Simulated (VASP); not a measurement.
# ScAs (Fm-3m) in VASP: single point with PBE

Aim: the single point of ScAs with PBE.

All numbers are computed with VASP 6.6.1; they aren't measurements. Logs are shortened: lines on timing, memory, paths and dates and some standing lists are left out, and cuts for length are marked.

## (1) The crystal as given

The structure is cubic, space group Fm-3m (No. 225). Conventional cell: a = 5.487 Å, b = 5.487 Å, c = 5.487 Å, α = 90.00°, β = 90.00°, γ = 90.00°. Sc (site symmetry m-3m) is surrounded by 6 As at 2.74 Å. As (site symmetry m-3m) has 6 Sc at 2.74 Å as nearest neighbours.

## (2) Single point, PBE

Input file INCAR:

```
PREC     = Accurate       # precision mode
ENCUT    = 520            # plane-wave cutoff, eV
EDIFF    = 1E-6           # SCF threshold, eV
ISMEAR   = 0              # smearing method
SIGMA    = 0.1            # smearing width, eV
LREAL    = F              # projectors in reciprocal space
LASPH    = T              # aspherical terms in the spheres
NELM     = 80             # most SCF steps
ALGO     = Normal         # electronic algorithm
ISIF     = 2              # what is computed and relaxed
LWAVE    = F              # write WAVECAR
LCHARG   = F              # write CHGCAR
GGA      = PE             # functional
NBANDS   = 15             # bands
```

Input file KPOINTS:

```
Automatic mesh
0
Gamma
  6 6 6
```

Input file POSCAR:

```
ScAs
1.0
    0.0000000000      2.7435000000      2.7435000000
    2.7435000000      0.0000000000      2.7435000000
    2.7435000000      2.7435000000      0.0000000000
Sc As
1 1
Direct
    0.0000000000      0.0000000000      0.0000000000
    0.5000000000      0.5000000000      0.5000000000
```

Potentials or basis: VASP PAW PBE potentials, release 64 (Sc_sv, As).

Launch:

```sh
> cat potpaw_PBE.64/Sc_sv/POTCAR potpaw_PBE.64/As/POTCAR > POTCAR
> mpirun -np 1 vasp_std > vasp.out
```

OUTCAR:

```text
PREC = Accurate
   ENCUT = 520
   EDIFF = 1E-6
   ISMEAR = 0
   LREAL = F
   LASPH = T
   NELM = 80
   ISIF = 2
   GGA = PE

 ion  position               nearest neighbor table
   1  0.000  0.000  0.000-   2 2.74   2 2.74   2 2.74   2 2.74   2 2.74   2 2.74
   2  0.500  0.500  0.500-   1 2.74   1 2.74   1 2.74   1 2.74   1 2.74   1 2.74

  LATTYP: Found a face centered cubic cell.
 ALAT       =     5.4870000000

  Lattice vectors:

 A1 = (   0.0000000000,   2.7435000000,   2.7435000000)
 A2 = (   2.7435000000,   0.0000000000,   2.7435000000)
 A3 = (   2.7435000000,   2.7435000000,   0.0000000000)

Analysis of symmetry for initial positions (statically):
=====================================================================
 Subroutine PRICEL returns:
 Original cell was already a primitive cell.

 Routine SETGRP: Setting up the symmetry group for a
 face centered cubic supercell.

 Subroutine GETGRP returns: Found 48 space group operations
 (whereof 48 operations were pure point group operations)
 out of a pool of 48 trial point group operations.

The static configuration has the point symmetry O_h .

Analysis of symmetry for dynamics (positions and initial velocities):
=====================================================================
 Subroutine PRICEL returns:
 Original cell was already a primitive cell.

 Routine SETGRP: Setting up the symmetry group for a
 face centered cubic supercell.

 Subroutine GETGRP returns: Found 48 space group operations
 (whereof 48 operations were pure point group operations)
 out of a pool of 48 trial point group operations.

The dynamic configuration has the point symmetry O_h .

 Subroutine INISYM returns: Found 48 space group operations
 (whereof 48 operations are pure point group operations),
 and found     1 'primitive' translations

----------------------------------------------------------------------------------------

                                     Primitive cell

  volume of cell :      41.2995

  direct lattice vectors                    reciprocal lattice vectors
     0.000000000  2.743500000  2.743500000    -0.182248952  0.182248952  0.182248952
     2.743500000  0.000000000  2.743500000     0.182248952 -0.182248952  0.182248952
     2.743500000  2.743500000  0.000000000     0.182248952  0.182248952 -0.182248952

  length of vectors
     3.879894908  3.879894908  3.879894908     0.315664445  0.315664445  0.315664445

  position of ions in fractional coordinates (direct lattice)
     0.000000000  0.000000000  0.000000000
     0.500000000  0.500000000  0.500000000

  ion indices of the primitive-cell ions
   primitive index   ion index
                 1           1
                 2           2

----------------------------------------------------------------------------------------

 KPOINTS: Automatic mesh

Automatic generation of k-mesh.
 Grid dimensions read from file:
 generate k-points for:    6    6    6

 Generating k-lattice:

  Cartesian coordinates                     Fractional coordinates (reciprocal lattice)
    -0.030374825  0.030374825  0.030374825     0.166666667  0.000000000  0.000000000
     0.030374825 -0.030374825  0.030374825     0.000000000  0.166666667  0.000000000
     0.030374825  0.030374825 -0.030374825     0.000000000  0.000000000  0.166666667

  Length of vectors
     0.052610741  0.052610741  0.052610741

  Shift w.r.t. Gamma in fractional coordinates (k-lattice)
     0.000000000  0.000000000  0.000000000

 Subroutine IBZKPT returns following result:
 ===========================================

 Found     16 irreducible k-points:

 Following reciprocal coordinates:
            Coordinates               Weight
  0.000000  0.000000  0.000000      1.000000
  0.166667  0.000000  0.000000      8.000000
  0.333333  0.000000  0.000000      8.000000
  0.500000  0.000000  0.000000      4.000000
  0.166667  0.166667  0.000000      6.000000
  0.333333  0.166667  0.000000     24.000000
[... 8 lines left out ...]
 -0.333333  0.333333  0.166667     24.000000
 -0.333333  0.500000  0.166667     12.000000
   k-points           NKPTS =     16   k-points in BZ     NKDIM =     16   number of bands    NBANDS=     15
   number of dos      NEDOS =    301   number of ions     NIONS =      2
   total plane-waves  NPLWV =  27000
   dimension x,y,z NGX =    30 NGY =   30 NGZ =   30
   dimension x,y,z NGXF=    60 NGYF=   60 NGZF=   60
   ions per type =               1   1
   NGX,Y,Z   is equivalent  to a cutoff of  12.85, 12.85, 12.85 a.u.
   NGXF,Y,Z  is equivalent  to a cutoff of  25.71, 25.71, 25.71 a.u.
 SYSTEM =  unknown system
   PREC   = accura    normal or accurate (medium, high low for compatibility)
   ISTART =      0    job   : 0-new  1-cont  2-samecut
   ICHARG =      2    charge: 1-file 2-atom 10-const
   ISPIN  =      1    spin polarized calculation?
   LNONCOLLINEAR =      F non collinear calculations
   LSORBIT =      F    spin-orbit coupling
   LASPH  =      T    aspherical Exc in radial PAW
   ENCUT  =  520.0 eV  38.22 Ry    6.18 a.u.   7.21  7.21  7.21*2*pi/ulx,y,z
   NELM   =     80;   NELMIN=  2; NELMDL= -5     # of ELM steps
   EDIFF  = 0.1E-05   stopping-criterion for ELM
   LREAL  =      F    real-space projection
[... 7 lines left out ...]
   TEBEG  =    0.0;   TEEND  =   0.0 temperature during run
   PSTRESS=    0.0 pullay stress
   NELECT =      16.0000    total number of electrons
   NUPDOWN=      -1.0000    fix difference up-down
   EMIN   =  10.00;   EMAX   =-10.00  energy-range for DOS
   EFERMI =   0.00;   METHOD = LEGACY
   ISMEAR =     0;   SIGMA  =   0.10  broadening in eV -4-tet -1-fermi 0-gaus
   EFERMI_NEDOS =   21; number of points for ismear=-14 and -15
   IALGO  =     38    algorithm
   IMIX   =      4    mixing-type and parameters
     AMIX     =   0.40;   BMIX     =  1.00
     AMIX_MAG =   1.60;   BMIX_MAG =  1.00
  volume/ion in A,a.u.               =      20.65       139.35
  Fermi-wavevector in a.u.,A,eV,Ry     =   1.193438  2.255271 19.378700  1.424294
  Thomas-Fermi vector in A             =   2.329452
   LORBIT       =      0    0 simple, 1 ext, 2 COOP (PROOUT), +10 PAW based schemes
   GGA     = PE    functional components
   LHFCALC =     F    Hartree Fock is set to
   AEXX    =    0.0000 exact exchange contribution
   IVDW    =     0    specifies the selected vdW correction
   LEPSILON=     F    determine dielectric tensor
   LRPA    =     F    only Hartree local field effects (RPA)
 non-spin polarized calculation
 Gauss-broadening in eV      SIGMA  =   0.10
  energy-cutoff  :      520.00
  volume of cell :       41.30
 maximum number of plane-waves:      1139
 NGX is ok and might be reduce to    30
   NGX = 15   NGY = 15   NGZ = 15

 number of electron      15.9999998 magnetization

 Free energy of the ion-electron system (eV)
  ---------------------------------------------------
  ext. energy  EPLUGINS =         0.00000000
  ---------------------------------------------------
  free energy    TOTEN  =       -13.66320226 eV

  energy without entropy =      -13.65955031  energy(sigma->0) =      -13.66137629

 E-fermi :   4.6073     XC(G=0): -10.3405

 val. band max:        4.5458822353   @ k =   0.1667   0.1667   0.0000
 cond. band min:       4.6279552121   @ k =   0.3333   0.3333   0.0000
 fundamental gap:      0.0820729769
 Fermi energy:         4.6073016047

 k-point     1 :       0.0000    0.0000    0.0000
  band No.  band energies     occupation
      1     -44.7840      2.00000
      2     -23.3833      2.00000
      3     -23.3832      2.00000
      4     -23.3832      2.00000
      5      -6.7542      2.00000
      6       5.7478      0.00000
      7       5.7478      0.00000
      8       5.7478      0.00000
      9       5.8230      0.00000
     10       5.8230      0.00000
     11       5.8230      0.00000
     12       6.2331      0.00000
     13       6.2331      0.00000
     14       9.6966      0.00000
     15      13.8525      0.00000

 k-point     2 :       0.1667    0.0000    0.0000
  band No.  band energies     occupation
      1     -44.7823      2.00000
      2     -23.4059      2.00000
      3     -23.3850      2.00000
      4     -23.3850      2.00000
      5      -6.4349      2.00000
      6       3.4881      2.00000
      7       4.3109      1.99997
      8       4.3109      1.99997
      9       6.1697      0.00000
     10       6.1697      0.00000
     11       6.5166      0.00000
     12       7.9464      0.00000
     13       7.9464      0.00000
     14      11.0918      0.00000
     15      13.5634      0.00000

 k-point     3 :       0.3333    0.0000    0.0000
  band No.  band energies     occupation
      1     -44.7788      2.00000
      2     -23.4507      2.00000
      3     -23.3886      2.00000
      4     -23.3886      2.00000
      5      -5.6457      2.00000
      6       1.1097      2.00000
      7       3.2692      2.00000
      8       3.2692      2.00000
      9       6.8530      0.00000
     10       6.8530      0.00000
     11       7.0185      0.00000
     12       9.8045      0.00000
     13       9.8045      0.00000
     14      10.2746      0.00000
     15      13.3948      0.00000

 k-point     4 :       0.5000    0.0000    0.0000
  band No.  band energies     occupation
      1     -44.7771      2.00000
      2     -23.4728      2.00000
      3     -23.3903      2.00000
      4     -23.3903      2.00000
      5      -5.1098      2.00000
      6       0.0224      2.00000
      7       2.9100      2.00000
      8       2.9100      2.00000
      9       7.2974      0.00000
     10       7.2974      0.00000
     11       7.7211      0.00000
     12       8.9419      0.00000
     13      10.8574      0.00000
     14      10.8574      0.00000
     15      12.1214      0.00000
[... 163 lines left out ...]
 k-point    14 :       0.5000    0.3333    0.1667
  band No.  band energies     occupation
      1     -44.7764      2.00000
      2     -23.4460      2.00000
      3     -23.4159      2.00000
      4     -23.3990      2.00000
      5      -5.3135      2.00000
      6       1.1675      2.00000
      7       2.6564      2.00000
      8       3.0954      2.00000
      9       6.2658      0.00000
     10       7.3050      0.00000
     11       7.6578      0.00000
     12       7.8406      0.00000
     13       9.2306      0.00000
     14      11.9274      0.00000
     15      12.9320      0.00000

 k-point    15 :      -0.3333    0.3333    0.1667
  band No.  band energies     occupation
      1     -44.7752      2.00000
      2     -23.4492      2.00000
      3     -23.4243      2.00000
      4     -23.4042      2.00000
      5      -5.0550      2.00000
      6       1.0749      2.00000
      7       2.0783      2.00000
      8       2.8722      2.00000
      9       6.9310      0.00000
     10       6.9745      0.00000
     11       7.6305      0.00000
     12       8.4084      0.00000
     13       8.4325      0.00000
     14      12.0977      0.00000
     15      13.1563      0.00000

 k-point    16 :      -0.3333    0.5000    0.1667
  band No.  band energies     occupation
      1     -44.7746      2.00000
      2     -23.4467      2.00000
      3     -23.4244      2.00000
      4     -23.4143      2.00000
      5      -5.0865      2.00000
      6       1.4534      2.00000
      7       2.4073      2.00000
      8       2.7059      2.00000
      9       6.1911      0.00000
     10       7.4691      0.00000
     11       7.4916      0.00000
     12       7.7069      0.00000
     13       8.1117      0.00000
     14      11.4777      0.00000
     15      13.6014      0.00000

------------------------ aborting loop because EDIFF is reached ----------------------------------------

  FORCE on cell =-STRESS in cart. coord.  units (eV):
  Direction    XX          YY          ZZ          XY          YZ          ZX
  --------------------------------------------------------------------------------------
  -------------------------------------------------------------------------------------
  Total        0.0312726      0.0312726      0.0312726      0.0000000      0.0000000     -0.0000000
  in kB        1.2131931      1.2131931      1.2131931      0.0000000      0.0000000     -0.0000000
  external PRESSURE =       1.2131931 kB  Pullay stress =       0.0000000 kB

 VOLUME and BASIS-vectors are now :
 -----------------------------------------------------------------------------
  energy-cutoff  :      520.00
  volume of cell :       41.30
      direct lattice vectors                 reciprocal lattice vectors
     0.000000000  2.743500000  2.743500000    -0.182248952  0.182248952  0.182248952
     2.743500000  0.000000000  2.743500000     0.182248952 -0.182248952  0.182248952
     2.743500000  2.743500000  0.000000000     0.182248952  0.182248952 -0.182248952

 POSITION                                       TOTAL-FORCE (eV/Angst)
 -----------------------------------------------------------------------------------
      0.00000      0.00000      0.00000         0.000000     -0.000000     -0.000000
      2.74350      2.74350      2.74350        -0.000000      0.000000      0.000000
 -----------------------------------------------------------------------------------
    total drift:                               -0.000000      0.000000      0.000000

  FREE ENERGIE OF THE ION-ELECTRON SYSTEM (eV)
  ---------------------------------------------------
  free  energy   TOTEN  =       -13.6632022620 eV

  energy  without entropy=      -13.6595503114  energy(sigma->0) =      -13.66137629
```

Wall time 11 s (1 thread of Intel Xeon Platinum 8375C at 2.90GHz (Ice Lake), shared host); peak memory 0.16 GiB.

What came out:

| Item | Value |
| --- | --- |
| Free energy | -13.6632 eV |
| Pressure | 0.1 GPa |
| Band gap on the k mesh | none (metal or under the smearing width) |

Levels at points of the mesh, in eV from the Fermi level:
```csv
k point,band 6,band 7,band 8,band 9,band 10,band 11
"(0.00, 0.00, 0.00)",1.14,1.14,1.14,1.22,1.22,1.22
"(0.50, 0.00, 0.00)",-4.58,-1.70,-1.70,2.69,2.69,3.11
"(0.50, 0.50, 0.00)",-3.45,-0.72,-0.72,-0.29,2.27,3.10
```
